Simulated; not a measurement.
BiSe:

```xyz
2
Lattice="0.0000 2.9950 2.9950 2.9950 0.0000 2.9950 2.9950 2.9950 0.0000" Properties=species:S:1:pos:R:3 pbc="T T T"
Bi    0.0000    0.0000    0.0000
Se    2.9950    2.9950    2.9950
```

Measurements of this composition are mostly on another form, of space group No. 164.

Program: an electronic-structure code. Alike in all runs: task band structure; potentials or basis all-electron LAPW, scalar-relativistic; no spin polarisation; cell as given; k mesh 8 × 8 × 8; cutoff (eV) 198; smearing fermi-dirac 0.05 eV; basis error allowed 0.001 eV/atom.

Task: Order these runs on this cell by their pressure, lowest first.
A. level PBE
B. level LDA
C. level PBEsol

Result: B (1.1 GPa), C (2.6 GPa), A (5.9 GPa).

Timing: 3 timed runs behind this (inputs of 2 atoms) took 8.2 to 9.1 s of wall time each, on one thread of Intel Xeon Platinum 8488C (Sapphire Rapids). The hosts were shared with other jobs. The program was a development build.
